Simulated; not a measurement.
## YGa2: strain energy, fitted

YGa2, P6/mmm, a = 4.166 Å, c = 4.032 Å. The structure is a COD entry; whether it is the stable form wasn't checked. The program: PBEsol, PAW, 420 eV, Γ-centred 12×12×10 mesh on 3 atoms, Gaussian smearing 0.10 eV; no spin polarisation. Series: strain along c alone, the other axes held, atoms fixed by symmetry; x is the strain in per cent. y is the free energy over the unstrained cell, V0 = 20.195 Å³/atom.

| x (%) | y (meV/atom) |
| --- | --- |
| -4.5 | ? |
| -3.0 | 5.05 |
| -1.5 | 1.30 |
| 0.0 | 0.00 |
| 1.5 | 1.36 |
| 3.0 | 5.68 |
| 4.5 | 13.09 |

Fit y = c2 x² + c3 x³ to the other rows, turn c2 into a modulus, and predict the missing energy.

Least squares on the rows shown. y = 0.5954 x² + 0.01139 x³. In eV per unit strain² c2 is 5.954; this is C33 with relaxed ions (E = ½ C33 V0 ε²): 2 × 5.954 × 160.2 / (20.195) = 94 GPa. At x = -4.5 the fit asked for gives 11.02 meV/atom. The run gave 10.66 meV/atom, so the fit is 0.36 meV/atom too high, 2.8 % of the span of the series, against an rms of 0.01 meV/atom on the fitted rows. The row lies outside the fitted range. With a term in x⁴ added, a fit to the same known rows predicts 10.99 meV/atom, no real gain.

Run times: 7 of the runs behind this (PBEsol single point; inputs of 3 atoms) took 9.9 to 11 s of wall time each (median 10 s), on one thread (processor not recorded). The program was a development build.
